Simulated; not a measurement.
Bands of CsAu

```
CELL_PARAMETERS angstrom
4.25800 0.00000 0.00000
0.00000 4.25800 0.00000
0.00000 0.00000 4.25800
ATOMIC_POSITIONS crystal
Cs 0.50000 0.50000 0.50000
Au 0.00000 0.00000 0.00000
```

Atom numbers follow the list: Cs1, Au2.

The cell is a measured one (Crystallography Open Database entry 1517937); the temperature and pressure of the measurement aren't taken into account, and nothing was relaxed.

Spin–orbit coupling is left out, though it moves levels of the heavy atoms by tenths of an eV or more.

Computed with DFT, PBE, all-electron LAPW, scalar-relativistic.

Sampling and basis: a Γ-centred 10×10×10 k mesh, Fermi–Dirac smearing of 0.05 eV, basis error target 0.5 meV/atom, no spin polarisation.

Points in fractions of the reciprocal vectors of this cell: Γ (0, 0, 0), X (0, 0.5, 0), M (0.5, 0.5, 0), R (0.5, 0.5, 0.5). The path joins them by straight lines in the order Γ–X–M–Γ–R–X–R–M; legs that retrace an earlier one aren't tabulated. Energies are in eV from the top of the valence band.

Task: Metal or insulator at this level of theory?

Result: An insulator or semiconductor: gap 0.97 eV, indirect from R (0.5, 0.5, 0.5) to X (0, 0.5, 0).

Task: Tabulate bands 27 to 33, counted from the lowest band of the run, along the path.

Result: 
```tsv
k (1/Å)	point	band 27	band 28	band 29	band 30	band 31	band 32	band 33
0.00	Γ	-2.52	-2.11	-2.11	-2.11	4.04	4.04	6.49
0.18		-2.45	-2.10	-2.10	-2.10	3.93	4.04	5.97
0.37		-2.19	-2.10	-2.10	-2.09	3.00	4.03	5.23
0.55		-2.09	-2.09	-2.08	-1.42	1.71	4.02	4.68
0.74	X	-2.09	-2.09	-2.08	-0.89	0.97	4.02	4.48
0.92		-2.13	-2.11	-2.11	-0.96	1.27	4.23	4.33
1.11		-2.18	-2.18	-2.05	-1.09	2.01	4.01	4.73
1.29		-2.24	-2.24	-1.93	-1.15	2.92	3.69	4.85
1.48	M	-2.27	-2.27	-1.88	-1.15	3.55	3.55	4.49
1.74		-2.24	-2.19	-1.97	-1.19	2.77	3.68	5.00
2.00		-2.19	-2.19	-2.08	-1.61	2.81	3.91	4.84
2.26		-2.42	-2.13	-2.09	-2.08	3.92	4.03	5.00
2.52	Γ	-2.52	-2.11	-2.11	-2.11	4.04	4.04	6.49
2.84		-2.41	-2.13	-2.13	-2.03	4.04	4.04	4.49
3.16		-2.22	-2.12	-2.12	-1.48	3.39	3.39	4.04
3.48		-2.12	-1.98	-1.98	-0.82	2.14	2.14	3.43
3.80	R	-2.09	-1.87	-1.87	0.00	1.58	1.58	1.58
4.06		-2.09	-1.99	-1.92	-0.65	1.93	1.96	3.02
4.32		-2.20	-2.10	-2.01	-1.03	2.29	2.84	5.33
4.58		-2.17	-2.09	-2.08	-1.00	1.51	3.91	4.46
4.84	X	-2.09	-2.09	-2.08	-0.89	0.97	4.02	4.48
5.88	R	-2.09	-1.87	-1.87	0.00	1.58	1.58	1.58
6.07		-2.12	-1.96	-1.88	-0.44	1.80	1.80	2.38
6.25		-2.19	-2.19	-1.88	-0.90	2.39	2.39	3.92
6.44		-2.25	-2.25	-1.88	-1.10	3.14	3.14	4.85
6.62	M	-2.27	-2.27	-1.88	-1.15	3.55	3.55	4.49
```

Run time: the run behind this (2 atoms in its input) took 29 s of wall time on one thread (processor not recorded). The program was a development build.
